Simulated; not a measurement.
All numbers below come from DFT PBE, scalar-relativistic, plane waves, PAW.

Cutoff 420 eV; k points 14×14×14 on the computed 4-atom cell (Γ-centred); Gaussian smearing, width 0.10 eV; no spin polarisation.

```
CELL_PARAMETERS angstrom
3.01830 0.00000 0.00000
0.00000 1.56341 4.26023
0.00000 -1.56341 4.26023
ATOMIC_POSITIONS crystal
Ti 0.00000 0.14149 0.14149
Nb 0.50000 0.85411 0.85411
B 0.50000 0.56914 0.56914
B 0.00000 0.43526 0.43526
```

Is this geometry at equilibrium? Which atom feels the largest force?

It isn't. Atom 3 (B) feels (0.00, 0.00, -1.33) eV/Å, 1.334 eV/Å in size.

Give all forces and the stress.

```csv
atom,Fx,Fy,Fz
Ti1,0.000,0.000,0.439
Nb2,0.000,0.000,-0.143
B3,0.000,0.000,-1.334
B4,0.000,0.000,1.039
```
Stress (GPa, compression positive):
```
31.99  0.00  0.00
 0.00 36.55  0.00
 0.00  0.00 13.74
```

Time and hardware: the PBE single point behind this (4 atoms in its input) needed 24 s of wall time on one thread (processor not recorded). The program was a development build.
